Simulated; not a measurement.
Wanted: the native input for a run.

| Quantity | Value |
| --- | --- |
| Task | relaxation of cell and atoms |
| Functional | RPBE |
| Dispersion | D3(BJ) |
| Potentials or basis | built-in PAW |
| Cutoff | 420 eV (not typed: the program's choice for these potentials) |
| k mesh | 7 × 7 × 7 |
| Occupations | fermi-dirac, width 0.05 eV |
| Spin | no spin polarisation |

Crystal: Al2O3.

```
CELL_PARAMETERS angstrom
2.39880 1.38495 4.46271
-2.39880 1.38495 4.46271
0.00000 -2.76990 4.46271
ATOMIC_POSITIONS crystal
Al 0.69320 0.69320 0.69320
Al 0.30680 0.30680 0.30680
Al 0.50000 0.50000 0.50000
Al 0.00000 0.00000 0.00000
O 0.10797 0.39604 0.72036
O 0.27964 0.89203 0.60396
O 0.60396 0.27964 0.89203
O 0.39604 0.72036 0.10797
O 0.72036 0.10797 0.39604
O 0.89203 0.60396 0.27964
```

Measurements of this composition are mostly on another form, of space group No. 167.

The input as run:

input.yaml

```yaml
crystal:
  lattice:
    - [2.3988000139, 1.3849478338, 4.4627087]
    - [-2.3988000139, 1.3849478338, 4.4627087]
    - [0.0, -2.7698956675, 4.4627087]
  atoms:
    - { symbol: Al, position: [0.69319815, 0.69319815, 0.69319815] }
    - { symbol: Al, position: [0.30680185, 0.30680185, 0.30680185] }
    - { symbol: Al, position: [0.5, 0.5, 0.5] }
    - { symbol: Al, position: [0.0, 0.0, 0.0] }
    - { symbol: O, position: [0.10797252, 0.39603771, 0.72036147] }
    - { symbol: O, position: [0.27963853, 0.89202748, 0.60396229] }
    - { symbol: O, position: [0.60396229, 0.27963853, 0.89202748] }
    - { symbol: O, position: [0.39603771, 0.72036147, 0.10797252] }
    - { symbol: O, position: [0.72036147, 0.10797252, 0.39603771] }
    - { symbol: O, position: [0.89202748, 0.60396229, 0.27963853] }
hamiltonian:
  xc: rpbe
  pseudopotentials: { kind: paw }
  dispersion: d3bj
kpoints:
  mp_grid: { grid: [7, 7, 7] }
scf:
  occupations: { method: fermi_dirac, width: 0.05 }
output:
  forces: true
  stress: true
  eigenvalues: true
relax:
  f_tol: 0.01
  max_steps: 40
  cell: { stress_tol: 0.05 }
```

Potentials or basis: built-in PAW.

The run is started by

```console
$ dft run input.yaml --threads 4 --pin off --max-ram 11264MiB --backend cpu --events-out ev --progress --plain --runs-dir out
```

It gave:

```json
{
 "Relaxed volume": "8.61 Å³/atom",
 "Relaxed cell": "a = 5.190 Å, b = 5.190 Å, c = 5.190 Å, α = 54.47°, β = 54.47°, γ = 54.47°",
 "Space group after relaxing (to 0.05 Å)": "R-3 (No. 148)",
 "Energy gained by relaxing": "7.3 meV/atom",
 "Ionic steps": "8",
 "Pressure after relaxing": "0.0 GPa",
 "Largest force after relaxing": "0.006 eV/Å",
 "Band gap on the k mesh": "6.50 eV, direct"
}
```

Caveat: odd divisions of the mesh miss points on the zone boundary, where band edges often lie, so the gap on the mesh can be too wide; the plane-wave basis is chosen anew once the cell has moved, so the energies of steps on either side of that aren't comparable; the pressure holds a Pulay correction of +0.8 GPa for the finite cutoff; the PAW data sets come from PBE, with cores solved anew for the run's functional, which leaves a small shift of forces and pressure.

Wall time 24 s on 4 threads of Arm Neoverse V1, with other jobs on the host, peak memory 0.49 GiB.
